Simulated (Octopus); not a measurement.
SnS under changes of volume

One of the cells (34.810 Å³/atom); the others are scaled copies at fixed shape and fractional positions:

```xyz
2
Lattice="0.0000 3.2651 3.2651 3.2651 0.0000 3.2651 3.2651 3.2651 0.0000" Properties=species:S:1:pos:R:3 pbc="T T T"
Sn    0.0000    0.0000    0.0000
S     1.6326    1.6326    1.6326
```

Measurements of this composition are mostly on another form, of space group No. 62.

```yaml
Program: Octopus 16.4
Functional: PBEsol
Potentials_or_basis: pseudodojo_pbesol (PseudoDojo 0.4, PBEsol)
Grid_spacing: 0.140 Å
k_mesh: 7 × 7 × 7
Occupations: fermi-dirac, width 0.05 eV
Spin: no spin polarisation
```

```tsv
volume (Å³/atom)	energy over the lowest point (meV/atom)	gap on the mesh (eV)
32.722	0.00	0.12
33.418	0.53	0.19
34.114	3.47	0.26
34.810	?	?
35.506	14.58	0.38
36.203	22.49	0.43
36.899	32.68	0.48
```

Problem. What does the run at 34.810 Å³/atom give?

Solution. Energy over the lowest point 7.80 meV/atom; gap on the mesh 0.32 eV.

Worked out: A Birch-Murnaghan fit of order 3 (a polynomial in V^(-2/3)) to the other rows has its minimum at 32.82 Å³/atom with B0 = V·E''(V) = 22 GPa (rough, since the energies scatter). It gives 8.00 meV/atom at 34.810 Å³/atom, against the run's 7.80. A straight line through the other rows of the gap, of slope 3 eV per unit of ln V, gives 0.31 eV, against the run's 0.32.

Energies are extrapolated to zero smearing.

Caveats: spin-orbit coupling is left out, which moves the levels of the heavy elements; an odd mesh through Γ misses points on the zone boundary, where band edges often lie.

Run times: 7 timed runs behind this (PBEsol equation of state; inputs of 2 atoms) needed 3.8 to 5.5 min of wall time each (median 4.5 min), on one thread of AMD EPYC 7R43 (Zen 3). Launch command: `OMP_NUM_THREADS=1 octopus > out.log`. The hosts were shared with other jobs, which can slow a run.
